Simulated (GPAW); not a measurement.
# ZrC (Fm-3m) in GPAW: notebook

One crystal, ZrC, is run at these levels: r2SCAN, LDA, PBE; tasks: equation of state, band structure.

Everything below comes from runs of GPAW 26.7.0. Logs are shortened: lines on timing, memory, paths and dates and some standing lists are left out, and cuts for length are marked. The log counts tension as positive stress, the text compression.

### 1 The structure

Symmetry: Fm-3m, No. 225, cubic system. The conventional cell has a = 4.730 Å, b = 4.730 Å, c = 4.730 Å, α = 90.00°, β = 90.00°, γ = 90.00°. Zr (site symmetry m-3m) is surrounded by 6 C at 2.37 Å. C (site symmetry m-3m) has 6 Zr at 2.37 Å as nearest neighbours.

### 2 Equation of state, r2SCAN

File run.py:

```python
from ase import Atoms
from ase.eos import EquationOfState
from ase.io import Trajectory
from ase.units import GPa
from gpaw import GPAW, PW

atoms = Atoms(['Zr', 'C'],
              cell=[[0.0, 2.365, 2.365],
                    [2.365, 0.0, 2.365],
                    [2.365, 2.365, 0.0]],
              scaled_positions=[[0.5, 0.5, 0.5],
                                [0.0, 0.0, 0.0]],
              pbc=True)

traj = Trajectory('eos.traj', 'w')
volumes, energies = [], []
for x in [0.94, 0.96, 0.98, 1.0, 1.02, 1.04, 1.06]:
    a = atoms.copy()
    a.set_cell(atoms.cell * x**(1 / 3), scale_atoms=True)
    calc = GPAW(mode=PW(800),
                xc='MGGA_X_R2SCAN+MGGA_C_R2SCAN',
                kpts={'size': (10, 10, 10), 'gamma': True},
                occupations={'name': 'fermi-dirac', 'width': 0.05},
                nbands=18,
                convergence={'density': 1e-05, 'energy': 1e-05},
                maxiter=150,
                txt=f'eos-{x:.2f}.txt')
    a.calc = calc
    energies.append(a.get_potential_energy(force_consistent=True))
    volumes.append(a.get_volume())
    p = -a.get_stress()[:3].mean() / GPa
    calc.write(f'eos-{x:.2f}.gpw')
    traj.write(a)
    print(f'{x:.2f} {volumes[-1]:10.4f} A^3 {energies[-1]:14.6f} eV {p:9.3f} GPa', flush=True)

v0, e0, B = EquationOfState(volumes, energies, eos='birchmurnaghan').fit()
print(f'V0 = {v0:.4f} A^3, E0 = {e0:.6f} eV, B0 = {B / GPa:.2f} GPa')
```

Potentials or basis: GPAW PAW data sets (gpaw-data 1.2.1), pw.

The run is started by

```
$ OMP_NUM_THREADS=1 python run.py
```

Log:

```text
__  _  _
 | _ |_)|_||  |
 |__||  | ||/\| - 26.7.0

Input parameters:
  mode=PW(ecut=800.0),
  convergence={'density': 1e-05, 'energy': 1e-05},
  kpts=MonkhorstPack(size=(10, 10, 10), gamma=True),
  maxiter=150,
  nbands=18,
  occupations=Occupations(name='fermi-dirac', width=0.05),
  xc=XC(name='MGGA_X_R2SCAN+MGGA_C_R2SCAN')

Diagonalizing LCAO Hamiltonian
Converting LCAO to pw mode

               Zr

       C

Atoms  # Å, Bohr magnetons
|   | symbol |        x |        y |        z |    initial magnetic moments |
|---|--------|----------|----------|----------|-----------------------------|
| 0 |     Zr | 2.316721 | 2.316721 | 2.316721 | ( 0.0000,  0.0000,  0.0000) |
| 1 |      C | 0.000000 | 0.000000 | 0.000000 | ( 0.0000,  0.0000,  0.0000) |

Unit cell  # Å
| periodic |        x |        y |        z |  lengths |    angles |
|----------|----------|----------|----------|----------|-----------|
|      yes | 0.000000 | 2.316721 | 2.316721 | 3.276338 | 60.000000 |
|      yes | 2.316721 | 0.000000 | 2.316721 | 3.276338 | 60.000000 |
|      yes | 2.316721 | 2.316721 | 0.000000 | 3.276338 | 60.000000 |

Number of symmetries: 48
Symmetry operations  # r_c * U_cc + t_c -> r_c
|    | kind |            matrix            |
|----|------|------------------------------|
|  0 |  σ   |  1, 0, 0,  1, 0,-1,  1,-1, 0 |
|  1 |  C2  |  1, 0, 0,  1,-1, 0,  1, 0,-1 |
|  2 |  E   |  1, 0, 0,  0, 1, 0,  0, 0, 1 |
|  3 |  σ   |  1, 0, 0,  0, 0, 1,  0, 1, 0 |
|  4 |  C4  |  1, 0,-1,  1, 0, 0,  1,-1, 0 |
|  5 |  S6  |  1, 0,-1,  1,-1, 0,  1, 0, 0 |
|  6 |  σ   |  1, 0,-1,  0, 1,-1,  0, 0,-1 |
|  7 |  C3  |  1, 0,-1,  0, 0,-1,  0, 1,-1 |
|  8 |  S6  |  1,-1, 0,  1, 0, 0,  1, 0,-1 |
|  9 |  C4  |  1,-1, 0,  1, 0,-1,  1, 0, 0 |
| 10 |  C3  |  1,-1, 0,  0,-1, 1,  0,-1, 0 |
| 11 |  σ   |  1,-1, 0,  0,-1, 0,  0,-1, 1 |
| 12 |  σ   |  0, 1, 0,  1, 0, 0,  0, 0, 1 |
| 13 |  C4  |  0, 1, 0,  0, 1,-1, -1, 1, 0 |
| 14 |  C3  |  0, 1, 0,  0, 0, 1,  1, 0, 0 |
| 15 |  S6  |  0, 1, 0, -1, 1, 0,  0, 1,-1 |
| 16 |  C2  |  0, 1,-1,  1, 0,-1,  0, 0,-1 |
| 17 |  σ   |  0, 1,-1,  0, 1, 0, -1, 1, 0 |
| 18 |  S4  |  0, 1,-1,  0, 0,-1,  1, 0,-1 |
| 19 |  C4  |  0, 1,-1, -1, 1, 0,  0, 1, 0 |
| 20 |  C3  |  0, 0, 1,  1, 0, 0,  0, 1, 0 |
| 21 |  σ   |  0, 0, 1,  0, 1, 0,  1, 0, 0 |
| 22 |  S6  |  0, 0, 1,  0,-1, 1, -1, 0, 1 |
| 23 |  C4  |  0, 0, 1, -1, 0, 1,  0,-1, 1 |
| 24 |  S4  |  0, 0,-1,  1, 0,-1,  0, 1,-1 |
| 25 |  C3  |  0, 0,-1,  0, 1,-1,  1, 0,-1 |
| 26 |  C2  |  0, 0,-1,  0,-1, 0, -1, 0, 0 |
| 27 |  S6  |  0, 0,-1, -1, 0, 0,  0,-1, 0 |
| 28 |  S4  |  0,-1, 1,  1,-1, 0,  0,-1, 0 |
| 29 |  C4  |  0,-1, 1,  0, 0, 1, -1, 0, 1 |
| 30 |  C2  |  0,-1, 1,  0,-1, 0,  1,-1, 0 |
| 31 |  σ   |  0,-1, 1, -1, 0, 1,  0, 0, 1 |
| 32 |  C3  |  0,-1, 0,  1,-1, 0,  0,-1, 1 |
| 33 |  S6  |  0,-1, 0,  0, 0,-1, -1, 0, 0 |
| 34 |  S4  |  0,-1, 0,  0,-1, 1,  1,-1, 0 |
| 35 |  C2  |  0,-1, 0, -1, 0, 0,  0, 0,-1 |
| 36 |  C2  | -1, 1, 0,  0, 1, 0,  0, 1,-1 |
| 37 |  S6  | -1, 1, 0,  0, 1,-1,  0, 1, 0 |
| 38 |  S4  | -1, 1, 0, -1, 0, 1, -1, 0, 0 |
| 39 |  C3  | -1, 1, 0, -1, 0, 0, -1, 0, 1 |
| 40 |  S6  | -1, 0, 1,  0, 0, 1,  0,-1, 1 |
| 41 |  C2  | -1, 0, 1,  0,-1, 1,  0, 0, 1 |
| 42 |  C3  | -1, 0, 1, -1, 1, 0, -1, 0, 0 |
| 43 |  S4  | -1, 0, 1, -1, 0, 0, -1, 1, 0 |
| 44 |  C2  | -1, 0, 0,  0, 0,-1,  0,-1, 0 |
| 45 |  i   | -1, 0, 0,  0,-1, 0,  0, 0,-1 |
| 46 |  σ   | -1, 0, 0, -1, 1, 0, -1, 0, 1 |
| 47 |  C2  | -1, 0, 0, -1, 0, 1, -1, 1, 0 |

BZ-sampling:
  Number of BZ points: 1000
  Number of IBZ points: 47

  Monkhorst-Pack size: [10, 10, 10]
  Monkhorst-Pack shift: [0.05, 0.05, 0.05]

K-points  # in reciprocal-cell coordinates
|     |                                coordinates |     weight |
|-----|--------------------------------------------|------------|
|   0 | (  0.00000000,   0.00000000,   0.00000000) | 0.00100000 |
|   1 | (  0.10000000,   0.10000000,   0.00000000) | 0.00600000 |
|   2 | (  0.10000000,   0.10000000,   0.10000000) | 0.00800000 |
|   3 | (  0.20000000,   0.10000000,   0.10000000) | 0.01200000 |
|   4 | (  0.20000000,   0.20000000,   0.00000000) | 0.00600000 |
|   5 | (  0.20000000,   0.20000000,   0.10000000) | 0.02400000 |
|   6 | (  0.20000000,   0.20000000,   0.20000000) | 0.00800000 |
|   7 | (  0.30000000,   0.20000000,   0.10000000) | 0.02400000 |
|   8 | (  0.30000000,   0.20000000,   0.20000000) | 0.02400000 |
|   9 | (  0.30000000,   0.30000000,   0.00000000) | 0.00600000 |
| ... |                                            |            |
|  46 | (  0.50000000,   0.50000000,   0.50000000) | 0.00400000 |

Plane wave coefficients: 1298
Cutoff: 800.0 eV

Spin-components: 1 (collinear spins)
Bands:           18
Projectors:      11
Spin-degeneracy: 2
Datatype:        complex128

Parallelization:
  kpt:    1
  domain: 1
  band:   1

Density:
  Valence electrons: 16.0
  Components: 1
  Grid points: [24 24 24]
  Charge: 0.0  # |e|

Potential:
  Grid points: [24 24 24]

species:
  Zr:
    name:    Zirconium
    Z:       40.0
    valence: 12
    core:    28
    charge:  0.0  # [|e|]
    compensation charges:
      type: gauss
      rc: 0.40  # [Å]
      lmax: 2
    cutoffs:
      filter: 2.39  # [Å]
      core: 1.59  # [Å]
    projectors
    | kind |    occ | energy [eV] | rcut [Å] |
    |------|--------|-------------|----------|
    |   4s |  2.000 |     -54.478 |    1.323 |
    |   5s |  2.000 |      -4.438 |    1.323 |
    |   4p |  6.000 |     -32.467 |    1.334 |
    |   5p |  0.000 |      -1.470 |    1.334 |
    |   4d |  2.000 |      -3.600 |    1.244 |
    |    d |        |      23.611 |    1.244 |

    Using partial waves for Zr as LCAO basis

  C:
    name:    Carbon
    Z:       6.0
    valence: 4
    core:    2
    charge:  0.0  # [|e|]
    compensation charges:
      type: gauss
      rc: 0.20  # [Å]
      lmax: 2
    cutoffs:
      filter: 1.14  # [Å]
      core: 1.14  # [Å]
    projectors
    | kind |    occ | energy [eV] | rcut [Å] |
    |------|--------|-------------|----------|
    |   2s |  2.000 |     -13.751 |    0.635 |
    |   2p |  2.000 |      -5.284 |    0.635 |
    |    s |        |      13.461 |    0.635 |
    |    p |        |      21.927 |    0.635 |
    |    d |        |       0.000 |    0.635 |

    Using partial waves for C as LCAO basis

Reference energy: -98921.199351  # eV

eigensolver:
  PPCG
  Converge bands: occupied
  niter=2

density mixing:
  MSR1-Mixer
  Pratt-step length: 0.05
  Maximum mixing coefficient: 0.75
  Old densities: 10
  SVD Regularization: 0.005
  Good broyden scale: 1.0
  Trust region scale: 1.0
  Backstep threshold: 4.0
  History deletion threshold: 6.0
  Fourier metric: weight=20.0, sigma=0.015

occupation numbers:
  Fermi-Dirac:
    width: 0.0500  # eV

poisson solver:
  ecut: 6400.0  # eV

xc functional:
  name: MGGA_X_R2SCAN+MGGA_C_R2SCAN with 2 nearest neighbor stencil

convergence criteria:
- Maximum integral of absolute [dens]ity change: 1e-05 electrons / valence electron
- Maximum [total energy] change in last 3 cyles: 1e-05 eV / valence electron
- Maximum integral of absolute [eigenst]ate change: 4e-08 eV^2 / valence electron
maximum number of iterations: 150

SCF iterations
|iter     | |      energy | eigst |  dens |
|---------|-|-------------|-------|-------|
|iter:   1| |  -36.284266 | +0.12 |       |
|iter:   2| |  -31.706264 | -1.08 | -0.84 |
|iter:   3| |  -31.333523 | -0.60 | -0.87 |
|iter:   4| |  -30.602964 | -1.37 | -1.08 |
|iter:   5| |  -30.612501 | -2.50 | -1.79 |
|iter:   6| |  -30.611736 | -3.58 | -2.50 |
|iter:   7| |  -30.611767 | -5.03 | -3.12 |
|iter:   8| |  -30.611769c| -6.17 | -3.95 |
|iter:   9| |  -30.611770c| -6.89 | -4.39 |
|iter:  10| |  -30.611770c| -8.04c| -5.21c|

Converged in 10 steps
Energy contributions relative to reference atoms: (reference = -98921.199351)

Energy contributions:
  Kinetic:          15.483179
  Coulomb:         -16.354610
  Zero:              0.355459
  External:          0.000000
  Xc:              -30.094783
  Entropy:          -0.002028
  Spinorbit:         0.000000
  ----------------------------
  Free energy:     -30.612784
  Extrapolated:    -30.611770

dipole moment: (-9.219225, -9.219225, -9.219225)  # |e|*Ang

Fermi level: 11.059
Eigenvalues  # (at kpt = [0.000, 0.000, 0.000])
| band index |      eig [eV] | occ [0-2] |
|------------|---------------|-----------|
|          0 |       -38.597 |     2.000 |
|          1 |       -15.583 |     2.000 |
|          2 |       -15.583 |     2.000 |
|          3 |       -15.583 |     2.000 |
|          4 |        -1.140 |     2.000 |
|          5 |        11.981 |     0.000 |
|          6 |        11.981 |     0.000 |
|          7 |        11.981 |     0.000 |
|          8 |        12.381 |     0.000 |
|          9 |        12.381 |     0.000 |
|         10 |        12.381 |     0.000 |
|         11 |        14.104 |     0.000 |
|         12 |        14.104 |     0.000 |
|        ... |               |           |
|         17 |        34.951 |     0.000 |

No gap
No difference between direct/indirect transitions

Stress tensor  # eV/Ang^3
|         x |         y |         z |
|-----------|-----------|-----------|
| -0.075717 |  0.000000 |  0.000000 |
|  0.000000 | -0.075717 |  0.000000 |
|  0.000000 |  0.000000 | -0.075717 |

# Writing to eos-0.94.gpw (mode='')
```

It took 3.8 min on 1 thread of AMD EPYC 9R45 (Zen 5), shared host; peak memory 0.8 GiB.

Results:

* Equilibrium volume: 13.06 Å³/atom (rough: see the caveat)
* Bulk modulus: 229 GPa (rough)

Energy against volume, from the lowest point:
```
volume (Å³/atom)  energy (meV/atom)
          12.434              22.64
          12.699               6.93
          12.963               0.00
          13.228               1.03
          13.493               9.22
          13.757              23.94
          14.022              44.53
```

Caveat: the PAW data sets were made with another functional, which shifts forces and pressure a little.

### 3 Band structure, LDA

File run.py:

```python
from ase.dft.bandgap import bandgap
from ase.io import read, write
from ase.units import Bohr, GPa
from gpaw import GPAW, PW
from gpaw.elf import elf_from_dft_calculation

atoms = read('POSCAR')

calc = GPAW(mode=PW(800),
            xc='LDA',
            kpts={'size': (10, 10, 10), 'gamma': True},
            occupations={'name': 'fermi-dirac', 'width': 0.05},
            nbands=18,
            convergence={'density': 1e-05, 'energy': 1e-05},
            maxiter=150,
            txt='gpaw.txt')
atoms.calc = calc
energy = atoms.get_potential_energy()
forces = atoms.get_forces()
stress = atoms.get_stress()
calc.write('gs.gpw')
write('result.traj', atoms)
print(f'Energy: {energy:.6f} eV')
print('Forces (eV/A):')
print(forces.round(4))
print('Stress (GPa):', (stress / GPa).round(3))
print('Fermi level:', round(calc.get_fermi_level(), 4), 'eV')
print(f'Gap: {bandgap(calc)[0]:.4f} eV, direct: {bandgap(calc, direct=True)[0]:.4f} eV')

# fields on the real-space grid
write('density.cube', atoms, data=calc.get_pseudo_density() * Bohr**3)
write('potential.cube', atoms, data=calc.get_electrostatic_potential())
write('elf.cube', atoms, data=elf_from_dft_calculation(calc).data)

path = atoms.cell.bandpath('GXWKGLUWLK,UX', npoints=60, eps=1e-4)
bs_calc = calc.fixed_density(kpts=path, symmetry='off', nbands=27,
                             convergence={'bands': 'CBM+6.0', 'eigenstates': 1e-6}, txt='bands.txt')
bs = bs_calc.band_structure()
bs.write('bs.json')
print(f'Gap on the path: {bandgap(bs_calc)[0]:.4f} eV')
```

File POSCAR:

```
ZrC
1.0
    0.0000000000      2.3650000000      2.3650000000
    2.3650000000      0.0000000000      2.3650000000
    2.3650000000      2.3650000000      0.0000000000
Zr C
1 1
Direct
    0.5000000000      0.5000000000      0.5000000000
    0.0000000000      0.0000000000      0.0000000000
```

Potentials or basis: the program's PAW data sets (release 1.2.1) made for this functional, pw.

The run is started by

```
$ OMP_NUM_THREADS=1 python run.py
```

Run time: 38 s. Hardware: 1 thread of Arm Neoverse V2, shared host; peak memory 0.25 GiB.

It converged, with:

```yaml
Free_energy: -20.1970 eV
Pressure: -13.7 GPa
Band_gap_along_the_path: none (metal or under the smearing width)
```

Levels at the corners of the path, in eV from the Fermi level:
```csv
point,band 6,band 7,band 8,band 9,band 10,band 11
Γ,0.93,0.93,0.93,1.03,1.03,1.03
X,-2.06,-1.74,0.05,0.05,4.34,5.49
W,-2.60,-2.33,-2.33,3.19,3.19,5.49
K,-3.01,-2.28,-1.54,1.45,4.72,5.23
Γ,0.93,0.93,0.93,1.03,1.03,1.03
L,-5.24,-2.87,-2.87,4.35,4.35,5.16
U,-3.01,-2.28,-1.54,1.45,4.72,5.23
W,-2.60,-2.33,-2.33,3.19,3.19,5.49
L,-5.24,-2.87,-2.87,4.35,4.35,5.16
K,-3.01,-2.28,-1.54,1.45,4.72,5.23
U,-3.01,-2.28,-1.54,1.45,4.72,5.23
X,-2.06,-1.74,0.05,0.05,4.34,5.49
```

### 4 Band structure, LDA, spin-orbit coupling, no magnetisation

run.py, as its differences from that of step 3:

```diff
@@ -1,6 +1,7 @@
+import numpy as np
 from ase.dft.bandgap import bandgap
 from ase.io import read, write
-from ase.units import Bohr, GPa
+from ase.units import GPa
 from gpaw import GPAW, PW
-from gpaw.elf import elf_from_dft_calculation
+from gpaw.spinorbit import soc_eigenstates
 
@@ -29,7 +30,2 @@
 
-# fields on the real-space grid
-write('density.cube', atoms, data=calc.get_pseudo_density() * Bohr**3)
-write('potential.cube', atoms, data=calc.get_electrostatic_potential())
-write('elf.cube', atoms, data=elf_from_dft_calculation(calc).data)
-
 path = atoms.cell.bandpath('GXWKGLUWLK,UX', npoints=60, eps=1e-4)
@@ -40 +36,7 @@
 print(f'Gap on the path: {bandgap(bs_calc)[0]:.4f} eV')
+
+soc = soc_eigenstates(bs_calc, theta=90, phi=0)
+np.savetxt('soc_bands.dat', soc.eigenvalues(), fmt='%.4f')
+mesh = soc_eigenstates('gs.gpw', theta=90, phi=0)
+np.savetxt('soc_mesh.dat', mesh.eigenvalues(), fmt='%.4f')
+print('Fermi level with spin-orbit coupling:', round(mesh.fermi_level, 4), 'eV')
```

POSCAR is that of step 3.

The run is started by

```
$ OMP_NUM_THREADS=1 python run.py
```

Wall time 39 s (1 thread of Arm Neoverse V2, shared host); peak memory 0.31 GiB.

Results (log left out):

```
Free energy             : -20.1970 eV
Pressure                : -13.7 GPa
Band gap along the path : none (metal or under the smearing width)
```

Levels at the corners of the path, in eV from the Fermi level:
```tsv
point	band 12	band 13	band 14	band 15	band 16	band 17	band 18	band 19	band 20	band 21
Γ	0.88	0.95	0.95	0.95	0.95	1.00	1.00	1.00	1.00	1.07
X	-2.07	-1.74	-1.74	-0.01	-0.01	0.11	0.11	4.34	4.34	5.44
W	-2.60	-2.40	-2.40	-2.25	-2.25	3.18	3.18	3.20	3.20	5.49
K	-3.02	-2.27	-2.27	-1.54	-1.54	1.44	1.44	4.72	4.72	5.23
Γ	0.88	0.95	0.95	0.95	0.95	1.00	1.00	1.00	1.00	1.07
L	-5.24	-2.88	-2.88	-2.86	-2.86	4.34	4.34	4.35	4.35	5.16
U	-3.02	-2.27	-2.27	-1.54	-1.54	1.44	1.44	4.72	4.72	5.23
W	-2.60	-2.40	-2.40	-2.25	-2.25	3.18	3.18	3.20	3.20	5.49
L	-5.24	-2.88	-2.88	-2.86	-2.86	4.34	4.34	4.35	4.35	5.16
K	-3.02	-2.27	-2.27	-1.54	-1.54	1.44	1.44	4.72	4.72	5.23
U	-3.02	-2.27	-2.27	-1.54	-1.54	1.44	1.44	4.72	4.72	5.23
X	-2.07	-1.74	-1.74	-0.01	-0.01	0.11	0.11	4.34	4.34	5.44
```

Caveat: spin-orbit coupling was added after a scalar SCF, so levels and gaps hold it while energy, forces, pressure and moments don't; this program's spin-orbit splittings come out too wide for heavy elements.

(Continued in part 2 of 2.)
